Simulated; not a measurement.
The system is MnIr.

```
Ir Mn
1.0
     2.72590    0.00000    0.00000
     0.00000    2.72590    0.00000
     0.00000    0.00000    3.64300
Ir Mn
1 1
Direct
  0.00000 0.00000 0.00000
  0.50000 0.50000 0.50000
```

| Property | Result |
| --- | --- |
| Program | unnamed code |
| Task | phonons |
| Functional | PBEsol |
| Potentials or basis | built-in PAW |
| Cutoff | 420 eV (not typed: the program's choice for these potentials) |
| k mesh | 8 × 8 × 6 |
| Occupations | fermi-dirac, width 0.05 eV |
| Spin | collinear spin, ferromagnetic start |
| Starting moments | [0.6, 4.0] μB |
| q mesh | 2 × 2 × 2 |
| Path | [["G", "X", "M", "G", "Z", "R", "A", "Z"], ["X", "R"], ["M", "A"]] |
| Points for each segment of the path | 8 |

Task: Is this structure dynamically stable at this level, and how far does the spectrum reach?

Result: Yes, as far as this q mesh shows: no mode on the path is imaginary. The highest frequency is 279 cm⁻¹.

A q mesh this small can miss soft modes between its points.

Caveat: the q mesh is small, so phonon branches between its points and thermal values are rough.

Cost: the PBEsol phonon run behind this needed 2.9 min on 2 threads of Arm Neoverse V1, with a peak memory of 0.68 GiB. The command was `dft run input.yaml --threads 2 --pin off --max-ram 5632MiB --backend cpu --events-out ev --progress --plain --runs-dir out`. The host was shared, and the program was a development build.
